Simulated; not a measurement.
## Electric field gradients in SiO2

The cell is a computed structure from the Materials Project (it need not be an observed phase), atoms as given.

Space group P2_1 (No. 4); a = 4.9308, b = 8.1797, c = 5.0051 Å, β = 118.37°.

```
site  Wyckoff  site symmetry       x       y       z
 Si1       2a              1  0.5815  0.9378  0.3495
 Si2       2a              1  0.7458  0.5637  0.3062
  O5       2a              1  0.4512  0.9463  0.5902
  O6       2a              1  0.6508  0.7507  0.3094
  O7       2a              1  0.1091  0.5454  0.5341
  O8       2a              1  0.6775  0.5113  0.9694
```

One atom of each set is listed.

Computed with an electronic-structure code: DFT, r2SCAN, plane waves and PAW (field gradients read without the response of the frozen cores, which leaves them typically 4 to 6 % off), scalar-relativistic, 500 eV cutoff, Γ-centred 5×3×5 k-points, Fermi–Dirac smearing 0.02 eV.

V_zz is the principal component of the electric field gradient with the largest magnitude, η = (V_xx − V_yy)/V_zz and C_Q = eQV_zz/h. ν_Q = 3|C_Q|/[2I(2I − 1)].

O-17: I = 5/2, Q = -25.58 mb. Quadrupole moments are those of Pyykkö's year-2017 table.

(1) Give the quadrupolar parameters of the distinct sites.

Results:

(1) 

```tsv
site	atoms	first shell	C_Q (MHz)	η	ν_Q (MHz)
O5	2	2 Si at 1.61–1.62 Å, angle 141°	-5.73	0.22	0.859
O6	2	2 Si at 1.60 Å, angle 174°	-6.43	0.03	0.965
O7	2	2 Si at 1.61 Å, angle 148°	-5.95	0.15	0.893
O8	2	2 Si at 1.61 Å, angle 144°	-5.82	0.20	0.872
```

At O5, O7 and O8 V_zz runs parallel to the line that joins its two neighbours (within 1°) in each case. At O6 V_zz points along the line of its two bonds (within 1°).

Si has no stable isotope with a ground-state quadrupole moment in the table, so these sites are left out.

Hardware: 1 thread of AMD EPYC 9R14 (Zen 4) (x86_64; 16 cores open to the job, memory cap 3.0 GiB, no GPU), a shared host with a load of 0.2 a core. Wall time 31 s, CPU time 31 s, peak memory 0.81 GiB.
